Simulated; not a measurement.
CaC₂ (I4/mmm) from a database of computed structures (r2SCAN geometry), in the program:

```cif
data_structure
_symmetry_space_group_name_H-M 'I4/mmm'
_symmetry_Int_Tables_number 139
_cell_length_a 3.8665
_cell_length_b 3.8665
_cell_length_c 6.3929
_cell_angle_alpha 90.000
_cell_angle_beta 90.000
_cell_angle_gamma 90.000
_cell_volume 95.57
loop_
_atom_site_label
_atom_site_type_symbol
_atom_site_symmetry_multiplicity
_atom_site_Wyckoff_symbol
_atom_site_fract_x
_atom_site_fract_y
_atom_site_fract_z
_atom_site_occupancy
Ca1 Ca 2 a 0.00000 0.00000 0.00000 1
C1 C 4 e 0.50000 0.50000 0.09791 1
```

G0W0@r2SCAN with 179 empty bands, a screening cutoff of 140 eV and a 6×6×6 mesh (PAW, contour deformation) gives 3.384 eV over the mesh points, from an r2SCAN gap of 1.660 eV; it sums over 188 bands with 179 plane waves in the screening and a wave cutoff of 500 eV. The G0W0 figures hold for the stated bands, cutoff and mesh and aren't extrapolated. Calculated for a static, non-magnetic cell.

(1) Estimate the gap with empty bands 77, screening cutoff 80 eV.

(2) Estimate the gap with starting point PBE.

(3) Estimate the gap with mesh 8×8×8, empty bands 77, screening cutoff 80 eV.

Answers

(1) 3.225 eV (-0.159 eV), from a Kohn-Sham gap of 1.660 eV.

(2) 3.091 eV (-0.293 eV), from a Kohn-Sham gap of 1.342 eV.

(3) 3.226 eV (-0.158 eV), from a Kohn-Sham gap of 1.660 eV.

Cost: 4 timed runs behind this (inputs of 3 atoms) took 42 s to 3.5 min of wall time each, on 2 threads of Intel Xeon 6975P-C (Granite Rapids). Launch command: `dft run input.yaml --threads 2 --pin off --max-ram 3686MiB --backend cpu --events-out ev --progress --plain --runs-dir out`. The hosts were shared, and the program was a development build.
